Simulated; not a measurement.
Runs of the program on LaP2Ru2. Symmetry: I4/mmm, No. 139, tetragonal system. Conventional cell: a = 4.025 Å, b = 4.025 Å, c = 10.951 Å, α = 90.00°, β = 90.00°, γ = 90.00°. La (site symmetry 4/mmm) has 8 P at 3.26 Å and 8 Ru at 3.40 Å as nearest neighbours. Ru (site symmetry -4m2) is surrounded by 4 P at 2.32 Å. P (site symmetry 4mm) is surrounded by 4 Ru at 2.32 Å. The cell is a database's computed one.

```csv
level,gap on the mesh (eV),pressure (GPa),relaxed volume (Å³/atom),largest force (eV/Å)
r2SCAN+D3(BJ)-ATM,none,0.0,(b),0.01
r2SCAN+D4,none,0.0,17.59,0.01
r2SCAN+rVV10,none,0.0,(a),0.01
r2SCAN,none,0.0,17.79,-
r2SCAN+D3(BJ),none,0.0,17.43,-
```

Alike in all rows: task relaxation of cell and atoms; potentials or basis built-in PAW; no spin polarisation; cell relaxed; k mesh 9 × 9 × 9; cutoff (eV) 500; smearing fermi-dirac 0.05 eV.

Task: Fill in the values left out.

Result: (a) 17.56; (b) 17.57.

Caveats: the magnetic or orbital state may not be the lowest; the plane-wave basis is chosen anew once the cell has moved, so the energies of steps on either side of that aren't comparable; the PAW data sets come from PBE, with cores solved anew for the run's functional, which leaves a small shift of forces and pressure; pairwise dispersion overbinds metals, which lowers pressure and volume (some runs); the dispersion damping was fitted for another functional or another form of the correction (some runs).

A k mesh can miss the band edges, and the runs leave out spin-orbit coupling on La, Ru.

A gap of «none» marks a metal or a gap under the smearing width.

Time and hardware: 5 timed runs behind this (inputs of 5 atoms) took 57 to 93 s of wall time each (median 73 s), on 2 threads of Arm Neoverse V2. Of these: r2SCAN cell relaxation, 57 s; r2SCAN+D4 cell relaxation, 73 s; r2SCAN+D3(BJ) cell relaxation, 84 s. Launch command: `dft run input.yaml --threads 2 --pin off --max-ram 5632MiB --backend cpu --events-out ev --progress --plain --runs-dir out`. Each time covers all that its run computed. The hosts were shared, so the times are rough. The program was a development build.
